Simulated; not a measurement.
# A vibration from a frozen displacement in Al$_{2}$O$_{3}$

These are results of DFT r2SCAN, scalar-relativistic, plane waves, PAW, not measurements. The runs took a 500 eV cutoff, a Γ-centred 6×6×6 mesh and Gaussian smearing (0.05 eV). No spin polarisation. Energies are free energies at this smearing, counted from the undisturbed cell; pressure is positive in compression.

The undisturbed cell (relaxed at this level; this form isn't the usual structure):

```
Al O
1.0
     2.40092    1.38617    4.46845
    -2.40092    1.38617    4.46845
     0.00000   -2.77235    4.46845
Al O
4 6
Direct
  0.00000 0.00000 0.00000
  0.50000 0.50000 0.50000
  0.69325 0.69325 0.69325
  0.30675 0.30675 0.30675
  0.39628 0.10766 0.72059
  0.89234 0.27941 0.60372
  0.27941 0.60372 0.89234
  0.72059 0.39628 0.10766
  0.10766 0.72059 0.39628
  0.60372 0.89234 0.27941
```

Atom 5 (O) is moved by x along the Cartesian unit vector (0.000, 0.000, 1.000); the cell and all other atoms stay fixed. The cell's volume is 89.23 Å³; the moved atoms weigh 15.999 u together and the others 187.921 u.

```csv
x (Å),ΔE (meV/cell),total force on the moved atoms along the move (eV/Å),pressure (GPa)
-0.2000,337.07,3.4221,3.5388
-0.1333,148.20,2.2465,2.1210
-0.0667,36.74,1.1065,0.9419
0.0000,0.00,0.0014,0.0054
0.0667,35.71,-1.0658,-0.6794
0.1000,79.86,-1.5845,-0.9257
0.1333,141.13,-2.0939,-1.1077
0.1667,219.48,-2.5956,-1.2252
0.2000,314.12,-3.0870,-1.2774
```

Task: What frequency belongs to this motion?

Result: The force constant is k = −dF/dx = 16.284 eV/Å², from the parabola through x = -0.0667, 0 and 0.0667. In every cell the moved atoms swing against the rest, so the mass is μ = m₁m₂/(m₁ + m₂) = 14.744 u, and ν̃ = 521.5 cm⁻¹ × √(|k|/μ) = 548 cm⁻¹. The pattern needn't be a normal mode: ν̃² is then a weighted mean of the squared nonzero frequencies at the zone centre of this cell, taken without macroscopic field, so it lies between the lowest and the highest of them.

Task: How far does the harmonic law reach?

Result: At x = -0.200 Å, kx²/2 = 325.68 meV against the computed 337.07 meV (+3.5 %): the well is still close to harmonic there.

The oxygen sits in a stiff, slightly lopsided well. Displacement towards negative x costs more energy than the same displacement the other way at every step, and the two deviations from the parabola nearly cancel, so the leading anharmonicity is cubic rather than quartic. The structure suggests why: the oxygen has three Al neighbours below it and one above, so moving down shortens three strongly polar Al–O bonds against steep short-range repulsion, while moving up compresses only one.

The pressure follows the same asymmetry, falling throughout from 3.5388 to -1.2774 GPa. Its nearly linear part near the origin is allowed because the oxygen site lacks inversion symmetry, which lets the displacement couple directly to volume. The remaining curvature is positive, which implies that this motion would soften as the cell expands, as is usual for bond-stretching motion in oxides. A restoring force along this single direction does not establish that the polymorph is dynamically stable.

Timing: 9 of the runs behind this (r2SCAN single point; inputs of 10 atoms) took 9.8 to 62 s of wall time each (median 48 s), on 2 threads of Arm Neoverse V1 or Arm Neoverse V2. Launch command: `dft run input.yaml --threads 2 --pin off --max-ram 5120MiB --backend cpu --events-out ev --progress --plain --runs-dir out`. The hosts were shared, and the program was a development build.
